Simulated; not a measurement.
HfS: equation of state with PBEsol

Crystal: HfS.

```xyz
2
Lattice="3.3852 0.0000 0.0000 -1.6926 2.9317 0.0000 0.0000 0.0000 3.4292" Properties=species:S:1:pos:R:3 pbc="T T T"
Hf    0.0000    0.0000    0.0000
S     1.6926    0.9772    1.7146
```

The cell comes from a database or a generator and needn't be the stable form of this composition.

| Quantity | Value |
| --- | --- |
| Program | unnamed code |
| Task | equation of state |
| Functional | PBEsol |
| Potentials or basis | all-electron LAPW, scalar-relativistic |
| Basis error allowed | 0.001 eV/atom |
| k mesh | 9 × 9 × 8 |
| Occupations | fermi-dirac, width 0.05 eV |
| Spin | no spin polarisation |

| Property | Result |
| --- | --- |
| Equilibrium volume | 16.65 Å³/atom |
| Bulk modulus at fixed shape and positions | 166 GPa |
| Pressure derivative of the bulk modulus | 4.4 |

Energy against volume, from the lowest point:
```
volume (Å³/atom)  energy (meV/atom)
          15.995              14.29
          16.336               3.16
          16.676               0.00
          17.016               3.98
          17.357              14.36
          17.697              30.47
          18.037              51.73
```

All runs of the series together: 2.8 min on 1 thread of Intel(R) Xeon(R) Processor @ 2.70GHz, with other jobs on the host.

Caveat: the cell was scaled at fixed shape and fractional positions, which overstates the stiffness of a crystal with free parameters, most of all of layers and chains. The run has no spin-orbit coupling, so splittings on Hf are missing.
